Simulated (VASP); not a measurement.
Crystal: CaTiO3.

```
Ca Ti O
1.0
     3.88947    0.00000    0.00000
     0.00000    3.88947    0.00000
     0.00000    0.00000    3.88947
Ca Ti O
1 1 3
Direct
  0.50000 0.50000 0.50000
  0.00000 0.00000 0.00000
  0.00000 0.50000 0.00000
  0.00000 0.00000 0.50000
  0.50000 0.00000 0.00000
```

Measurements of this composition are mostly on another form, of space group No. 62.

| Item | Value |
| --- | --- |
| Program | VASP 6.6.1 |
| Task | relaxation of cell and atoms |
| Functional | LDA |
| Potentials or basis | VASP PAW LDA potentials, release 64 (Ca_sv, Ti_sv, O) |
| Cutoff | 600 eV |
| k mesh | 8 × 8 × 8 |
| Occupations | gaussian, width 0.02 eV |
| Spin | no spin polarisation |

At the start: pressure -11.3 GPa; volume 11.77 Å³/atom.

Q: Where does the relaxation end?

A: Over 6 steps the energy falls by 27.1 meV/atom and the volume is 11.04 Å³/atom (-6.2 %); space group Pm-3m (No. 221, to 0.05 Å).

The path:
```tsv
step	energy change (eV)	largest force (eV/Å)	pressure (GPa)	volume (Å³)
1	0.0000	0.0000	-11.33	58.84
2	-0.0056	0.0000	13.79	52.04
3	-0.1355	0.0000	-0.13	55.25
4	-0.1355	0.0000	0.13	55.18
5	-0.1355	0.0000	-0.11	55.25
6	-0.1355	0.0000	-0.01	55.22
```

Final structure:
```cif
data_structure
_symmetry_space_group_name_H-M 'P 1'
_symmetry_Int_Tables_number 1
_cell_length_a 3.8080
_cell_length_b 3.8080
_cell_length_c 3.8080
_cell_angle_alpha 90.000
_cell_angle_beta 90.000
_cell_angle_gamma 90.000
_cell_volume 55.22
loop_
_atom_site_label
_atom_site_type_symbol
_atom_site_fract_x
_atom_site_fract_y
_atom_site_fract_z
_atom_site_occupancy
Ca1 Ca 0.50000 0.50000 0.50000 1
Ti1 Ti 0.00000 0.00000 0.00000 1
O1 O 0.00000 0.50000 0.00000 1
O2 O 0.00000 0.00000 0.50000 1
O3 O 0.50000 0.00000 0.00000 1
```

Cost: the LDA cell relaxation behind this (5 atoms in its input) took 76 s (wall time) on one MPI rank of Intel Xeon 6975P-C (Granite Rapids). Command: `mpirun -np 1 vasp_std > vasp.out`. The host was shared with other jobs.
